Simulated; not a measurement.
A plane-wave DFT run (scalar-relativistic PAW potentials unless the input names others): input and command.

```yaml
crystal:
  lattice:
    - [-3.291099188, 3.291099188, 2.9830503821]
    - [3.291099188, -3.291099188, 2.9830503821]
    - [3.291099188, 3.291099188, -2.9830503821]
  atoms:
    - { symbol: Hf, position: [0.75, 0.25, 0.5] }
    - { symbol: Hf, position: [0.0, 0.0, 0.0] }
    - { symbol: Si, position: [0.25, 0.75, 0.5] }
    - { symbol: Si, position: [0.5, 0.5, 0.0] }
    - { symbol: O, position: [0.1333343527, 0.3181252278, 0.8152091249] }
    - { symbol: O, position: [0.0681252278, 0.7529161029, 0.6847908751] }
    - { symbol: O, position: [0.5029161029, 0.3181252278, 0.1847908751] }
    - { symbol: O, position: [0.0681252278, 0.3833343527, 0.3152091249] }
    - { symbol: O, position: [0.6166656473, 0.9318747722, 0.6847908751] }
    - { symbol: O, position: [0.6818747722, 0.8666656473, 0.1847908751] }
    - { symbol: O, position: [0.2470838971, 0.9318747722, 0.3152091249] }
    - { symbol: O, position: [0.6818747722, 0.4970838971, 0.8152091249] }
basis:
  ecutwfc: 420
kpoints:
  mp_grid: { grid: [6, 6, 6] }
hamiltonian:
  xc: pbesol
scf:
  occupations: { method: fixed }
  max_iter: 60
output:
  forces: true
  eigenvalues: true
  stress: true
```

```bash
dft run input.yaml --threads 2 --pin off --max-ram 5120MiB --backend cpu --events-out ev --progress --plain --runs-dir out
```

Abridged log:
```
Pseudopotentials: kind: paw
Pseudopotential: Hf, paw, valence charge 26, recommended cutoff 420 eV (normal)
Pseudopotential: Si, paw, valence charge 4, recommended cutoff 420 eV (normal)
Pseudopotential: O, paw, valence charge 6, recommended cutoff 420 eV (normal)
Functional definition: PBEsol
Crystal: 12 atoms, lattice volume = 129.242 Å³
Basis set: ecut = 420 eV, 2529 PW (Γ), exchange–correlation on 80×80×80 points (8 copies of the dense FFT grid, shifted against one another)
Bands: 66, of which v1, the nominal top of the filled ones, is band 54 counted from 1 (53 counted from 0)
Symmetry: 16 space group operations
Space group: I41/amd (ITA 141), of the structure as read, at distance tolerance 5.1e-5 Å
k-points: 30 of 216
Initial density: superposition of atomic densities (neutral atoms: chi_scale 0, normalization atom), corrected by the library's trained network
Initial wavefunctions: pseudopotential atomic-orbital guess
Functional: x = pbesol(κ = 0.804, μ = 0.12345679), c = pbesol(β = 0.046)
SCF iter   1: F=—  HF=-36944.340802 eV  |F-HF|=—  |Δ(HF+E_count)|=         —  Δρ=1.69e-2  dr2=3.03e-1  ethr=1.77e-3  ⟨swp⟩=4.9  Hψ=7073  notcnv=0  defer=287
SCF iter   2: F=—  HF=-36944.259071 eV  |F-HF|=—  |Δ(HF+E_count)|=   8.17e-2  Δρ=2.39e-3  dr2=3.02e-3  ethr=2.80e-4  ⟨swp⟩=2.0  Hψ=3119  notcnv=0  defer=297
SCF iter   3: F=—  HF=-36944.259271 eV  |F-HF|=—  |Δ(HF+E_count)|=   2.00e-4  Δρ=1.26e-3  dr2=1.16e-3  ethr=2.80e-6  ⟨swp⟩=2.0  Hψ=3220  notcnv=0  defer=210
automatic band count: iteration 3 solves 63 bands in place of 66: the levels show a gap, and the empty bands left out lie too high to hold charge; the band table lists the bands solved (type scf.n_extra_bands for more)
SCF iter   4: F=—  HF=-36944.259662 eV  |F-HF|=—  |Δ(HF+E_count)|=   3.91e-4  Δρ=5.33e-4  dr2=2.29e-4  ethr=1.08e-6  ⟨swp⟩=2.0  Hψ=3497  notcnv=0  defer=209
SCF iter   5: F=—  HF=-36944.259559 eV  |F-HF|=—  |Δ(HF+E_count)|=   1.03e-4  Δρ=1.21e-4  dr2=1.37e-5  ethr=2.12e-7  ⟨swp⟩=2.0  Hψ=2756  notcnv=0  defer=94
SCF iter   6: F=—  HF=-36944.259585 eV  |F-HF|=—  |Δ(HF+E_count)|=   2.62e-5  Δρ=2.32e-5  dr2=6.98e-7  ethr=1.27e-8  ⟨swp⟩=2.0  Hψ=3343  notcnv=0  defer=34
SCF iter   7: F=-36944.259586 eV  HF=-36944.259586 eV  |F-HF|=7.72e-9  |Δ(HF+E_count)|=   3.34e-7  Δρ=4.45e-6  dr2=2.81e-8  ethr=9.26e-11  ⟨swp⟩=9.1  Hψ=8308  notcnv=0
SCF 1 converged in 7 iterations: F = -36944.259586 eV  dr2 = 2.81e-8
SCF converged after 7 iterations
Free energy (F): -36944.259586 eV
Harris-Foulkes:  -36944.259586 eV  (|F-HF|=7.72e-9)
Internal energy: -36944.259586 eV  (E = F + TS)
E sigma→0 (E₀):  -36944.259586 eV
Fermi energy:    9.895785 eV
--- Forces (eV/Å), atoms counted from 1 ---
  atom   1  Hf     0.00000000     0.00000000     0.00000000
  atom   2  Hf     0.00000000     0.00000000     0.00000000
  atom   3  Si     0.00000000     0.00000000     0.00000000
  atom   4  Si     0.00000000     0.00000000     0.00000000
  atom   5  O      0.00000000    -0.00003359    -0.00008355
  atom   6  O      0.00003359     0.00000000    -0.00008355
  atom   7  O      0.00000000     0.00003359    -0.00008355
  atom   8  O     -0.00003359     0.00000000    -0.00008355
  atom   9  O      0.00000000     0.00003359     0.00008355
  atom  10  O      0.00003359     0.00000000     0.00008355
  atom  11  O      0.00000000    -0.00003359     0.00008355
  atom  12  O     -0.00003359     0.00000000     0.00008355
--- Stress (GPa, compression-positive) ---
       -0.006667       0.000000       0.000000
        0.000000      -0.006667       0.000000
        0.000000       0.000000      -0.006630
  P = ⅓ Tr σ = -0.0067 GPa (-0.067 kbar)
```

One setting here is unusual or wrong in general: fixed occupations typed without regard to the gap (scf.occupations: {"method": "gaussian", "width": 0.02} → {"method": "fixed"}). For this cell it did little harm to the result: the run converged in 7 SCF iterations with an energy at zero smearing within 0.01 meV/atom of the reference's, pressure -0.01 GPa, largest force 0.000 eV/Å, gap on the mesh 5.39 eV. A reference run on usual settings, whose relaxation ended at this geometry, converged, and the end of its own relaxation has pressure -0.01 GPa, largest force 0.000 eV/Å, gap on the mesh 5.39 eV.

The run took 8.2 s on 2 threads of Arm Neoverse V1, on a shared host, peak memory 0.53 GiB.